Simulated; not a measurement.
MgAlB4, space group P6/mmm: an equation of state with a fit, run with the DFT code, driven from Python.

The script, `mgalb4_eos.py`:
```python
from dataclasses import dataclass
import warnings

import dft as az
import numpy as np


@dataclass
class Options:
    smearing: str = "gaussian"
    smearing_width: float = 0.1
    cutoff_ev: int = 450
    functional: str = "PBEsol"
    scf_tol: float = 1e-10
    kmesh: tuple[int, ...] = (9, 9, 4)


settings = Options()

vectors0 = np.array([
    [3.02732211, 0.0, 0.0],
    [-1.51366105, 2.62173785, 0.0],
    [0.0, 0.0, 6.721942],
])
sites = [
    ("Mg", (0.0, 0.0, 0.5)),
    ("Al", (0.0, 0.0, 0.0)),
    ("B", (2 / 3, 1 / 3, 0.233692)),
    ("B", (1 / 3, 2 / 3, 0.766308)),
    ("B", (1 / 3, 2 / 3, 0.233692)),
    ("B", (2 / 3, 1 / 3, 0.766308)),
]


def make_crystal(cell):
    crystal = az.Crystal(lattice=az.Lattice.of(cell))
    for symbol, position in sites:
        crystal = crystal.atom(symbol, position)
    return crystal

warnings.simplefilter("ignore", az.DeckWarning)

volumes, energies, pressures = [], [], []
for scale in np.linspace(0.9, 1.1, 9):
    cell = vectors0 * scale ** (1 / 3)
    calculation = (
        make_crystal(cell).calculation()
        .pseudopotentials("paw")
        .occupations(settings.smearing, width=settings.smearing_width)
        .basis(settings.cutoff_ev)
        .functional(settings.functional)
        .scf(tolerance=settings.scf_tol)
        .kpoints(*settings.kmesh)
        .stress()
    )
    data = calculation.run().report
    volumes.append(abs(np.linalg.det(cell)) / len(sites))
    energies.append(data["free_energy_ev"] / len(sites))
    pressures.append(np.trace(data["stress_gpa"]) / 3)
    print(f"V = {volumes[-1]:8.4f} A^3/atom  F = {energies[-1]:.5f} eV/atom  P = {pressures[-1]:8.3f} GPa")

x = np.array(volumes) ** (-2 / 3)
poly = np.polynomial.Polynomial.fit(x, energies, 3).convert()
roots = poly.deriv().roots()
x0 = min((r.real for r in roots if abs(r.imag) < 1e-9 and poly.deriv(2)(r.real) > 0), key=lambda r: abs(r - x.mean()))
v0 = x0 ** -1.5
b0 = 4 / 9 * poly.deriv(2)(x0) * v0 ** (-7 / 3) * 160.21766
b1 = 4 + 2 / 3 * x0 * poly.deriv(3)(x0) / poly.deriv(2)(x0)
print(f"V0 = {v0:.4f} A^3/atom, B0 = {b0:.1f} GPa, dB/dP = {b1:.2f}")
```

Its results, one of them left out:

| V (Å³/atom) | F less the lowest row shown (meV/atom) |
| --- | --- |
| 8.003 | 58.15 |
| 8.225 | 31.20 |
| 8.447 | 13.17 |
| 8.670 | 3.06 |
| 8.892 | 0.00 |
| 9.114 | 3.20 |
| 9.336 | 11.98 |
| 9.559 | 25.71 |
| 9.781 | ? |

What is the missing energy at 9.781 Å³ an atom?

A third-order Birch-Murnaghan fit, E = E0 + (9 V0 B0 / 16) [(t - 1)³ B' + (t - 1)² (6 - 4t)] with t = (V0/V)^(2/3), through the 8 rows shown gives V0 = 8.885 Å³, B0 = 180.9 GPa, B' = 3.66 and E0 = 0.00 meV. At V = 9.781 Å³, t = 0.93796, and the fit extrapolates to 43.88 meV. The run gave 43.87 meV, a miss of 0.01 meV.

Shape and fractional positions are held along the curve, so the bulk modulus is an upper value where they are free to relax. The mesh is modest for a metal, so energies can be off by several to tens of meV an atom and pressures by half a GPa or more; differences at equal mesh fare better. Pressure is positive in compression. This cell is a computed structure, which may not be the phase found in nature. Wall time of the script: 20 s on 1 thread of Intel(R) Xeon(R) Processor @ 2.30GHz, with other jobs on the host, peak memory 0.52 GiB.
